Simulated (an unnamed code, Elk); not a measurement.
# O K-edge absorption of MnO

```yaml
crystal:
  lattice:
    - [0.00000, 2.22200, 2.22200]
    - [2.22200, 0.00000, 2.22200]
    - [2.22200, 2.22200, 0.00000]
  atoms:
    - { symbol: Mn, position: [0.00000, 0.00000, 0.00000] }
    - { symbol: O, position: [0.50000, 0.50000, 0.50000] }
```

Atoms are numbered in the order listed.

The cell is COD entry 1514105, as deposited and not checked against the literature; nothing was relaxed.

Semilocal functionals without U often leave such compounds metallic or with too small a gap, and the real magnetic order may differ.

Runs of this kind can end on a higher state of the open shell or of the magnetic order, so this needn't be the ground state of the method.

These are results of Elk 11.2.3 with local patches, DFT, PBE, all-electron APW+lo, Dirac cores, scalar-relativistic bands, not measurements.

Settings: a Γ-centred 11×11×11 k mesh, Fermi–Dirac smearing of 0.272 eV, R·Kmax = 8 on the mean sphere radius, lmax = 10, spin-polarised from start moments Mn1 up, ending with a cell moment of 4.60 μB; the unnamed code's LAPW agrees with Elk's plain run of this crystal in finding no gap and within 0.2 μB a magnetic atom in the moment (where the two part, Elk's levels and gaps are left out).

The O 1s shell is put among the bands by a local orbital, and Im ε is summed over dipole transitions between independent particles: no core hole and no many-body shifts, Lorentzian width 0.27 eV, then smoothed by a Gaussian of σ = 0.45 eV. The mean is that of the xx, yy and zz components. Energies count from the threshold (the core level to the lowest empty state), 507 eV on the Kohn–Sham scale; measured edges lie higher. Heights depend on the basis, and the smearing of the occupations adds weight just under the threshold. Peak positions grow less certain, by 1 to 2 eV, past some 12 eV over an onset, and fine ripples come from the finite k mesh.

Intensity scaled to 100 at the maximum of the mean:

| E − threshold (eV) | mean |
| --- | --- |
| -1.3 | 5 |
| -0.6 | 14 |
| 0.2 | 27 |
| 1.0 | 33 |
| 1.8 | 47 |
| 2.6 | 56 |
| 3.4 | 54 |
| 4.2 | 45 |
| 5.0 | 48 |
| 5.8 | 50 |
| 6.6 | 51 |
| 7.4 | 69 |
| 8.2 | 94 |
| 9.0 | 100 |
| 9.8 | 76 |
| 10.6 | 45 |
| 11.4 | 29 |
| 12.1 | 26 |
| 12.9 | 35 |
| 13.7 | 40 |
| 14.5 | 38 |
| 15.3 | 27 |
| 16.1 | 19 |
| 16.9 | 16 |
| 17.7 | 14 |

(1) List the distinct peaks of the mean spectrum (prominence of 5 units or more within this range), on the full energy grid.

Answers

(1) 2.9 eV (57), 9.0 eV (100), 13.9 eV (41).

Wall time of the runs with 2 atoms in the input: unnamed code, 41 s. They ran on one thread of Intel Xeon 6975P-C (Granite Rapids), where recorded. The times give a sense of scale. Some hosts were shared, so the times are rough. The unnamed code was a development build.
